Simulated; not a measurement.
**Band structure of Al$_{3}$V**

```xyz
4
Lattice="-1.8707 1.8707 4.1190 1.8707 -1.8707 4.1190 1.8707 1.8707 -4.1190" Properties=species:S:1:pos:R:3 pbc="T T T"
Al    0.0000    0.0000    4.1190
Al    0.0000    1.8707    2.0595
Al    1.8707    0.0000    2.0595
V     0.0000    0.0000    0.0000
```

Atoms are numbered in the order listed.

Conventional cell: a = 3.741 Å, b = 3.741 Å, c = 8.238 Å, α = 90.00°, β = 90.00°, γ = 90.00°. Around Al (atom 1) lie 4 V at 2.65 Å and 8 Al at 2.78 Å. Al (atom 2) is surrounded by 8 Al at 2.65 to 2.78 Å and 4 V at 2.78 Å. Around V (atom 4) lie 12 Al at 2.65 to 2.78 Å.

Structure from Materials Project entry mp-2554 (possibly hypothetical), not relaxed further.

Computed with an electronic-structure code, DFT, LDA, all-electron LAPW, scalar-relativistic.

Numerical set-up: a Γ-centred 15×15×15 k mesh, Fermi–Dirac smearing of 0.05 eV, basis error target 1 meV/atom, no spin polarisation.

Points in fractions of the reciprocal vectors of this cell: Γ (0, 0, 0), X (0, 0, 0.5), P (0.25, 0.25, 0.25), N (0, 0.5, 0), M (0.5, 0.5, -0.5), S (0.302, 0.698, -0.302), S0 (-0.302, 0.302, 0.302). The path joins them by straight lines in the order Γ–X–P–N–Γ–M–S–S0–Γ; legs that retrace an earlier one aren't tabulated. Energies are in eV from the Fermi level.

(1) Is there a gap?

(2) List the levels between -5 and 2 eV at the symmetry points.

## Answers

(1) None at this level of theory (metallic, semimetallic, or a small gap that the functional closes).

(2) 
Γ: -3.13, -2.91, -2.06, -1.75 (×2), -0.02, 1.42 (×2), 1.92
X: -4.77, -4.23, -3.21, -2.63, -1.48, 0.88 (×2)
P: -4.78, -2.27 (×2), -1.47, 0.47, 0.88 (×2)
N: -4.11, -3.23, -1.65, -0.84, -0.22, 0.81, 1.83, 1.95
M: -2.59, -1.32 (×2), -0.81, -0.05 (×2), 0.09
S: -1.64, -1.31, -1.03, -0.16, 0.69, 1.62
S0: -1.64, -1.31, -1.03, -0.16, 0.69, 1.62

Cost: the run behind this (4 atoms in its input) needed 2.2 min of wall time on one thread (processor not recorded). Launch command: `dft run input.yaml --threads 1 --pin off --max-ram 4096MiB --backend cpu --events-out ev --progress --plain --runs-dir out`. The program was a development build.
